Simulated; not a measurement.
**NiI2: the effect of functional**

Crystal: NiI2.

```
I Ni
1.0
     1.95889    1.13096    6.58801
    -1.95889    1.13096    6.58801
     0.00000   -2.26193    6.58801
I Ni
2 1
Direct
  0.75000 0.75000 0.75000
  0.25000 0.25000 0.25000
  0.00000 0.00000 0.00000
```

The cell isn't the ideal one: volume scaled by 1.02.

Alike in all runs:

* Program: an electronic-structure code
* Task: single point
* Potentials or basis: all-electron LAPW, scalar-relativistic
* Cutoff: 220 eV (chosen from the basis error)
* Basis error allowed: 0.002 eV/atom
* k mesh: 8 × 8 × 8
* Occupations: fermi-dirac, width 0.05 eV
* Spin: collinear spin, ferromagnetic start
* Starting moments: [0.0, 0.0, 1.0] μB

```tsv
functional	gap on the mesh (eV)	pressure (GPa)	moment (μB)	largest force (eV/Å)
LDA	none	-6.1	1.80	1.24
PBEsol	?	?	?	?
r2SCAN	0.86	-0.6	2.00	0.83
```

Problem. What does the run with functional PBEsol give?

Solution. gap on the mesh none; pressure -4.0 GPa; moment 1.94 μB; largest force 1.09 eV/Å.

Caveats: semilocal functionals often make such compounds metallic where correlation or magnetic order opens a gap, which also shifts bond lengths (some runs); forces of over 1 eV/Å show positions far from the minimum, so gaps and moduli don't describe the material at rest (some runs); spin-orbit coupling is left out, which moves the levels of the heavy elements (some runs).

A k mesh can miss the band edges.

A gap of «none» marks a metal or a gap under the smearing width.

Wall times with 3 atoms in the input: LDA single point, 24 s; PBEsol single point, 25 s; r2SCAN single point, 31 s. They ran on 4 threads of AMD EPYC 7R43 (Zen 3). Launch command: `dft run input.yaml --threads 4 --pin off --max-ram 12288MiB --backend cpu --events-out ev --progress --plain --runs-dir out`. The times give a sense of scale, and aren't a controlled comparison. The hosts were shared, and the program was a development build.
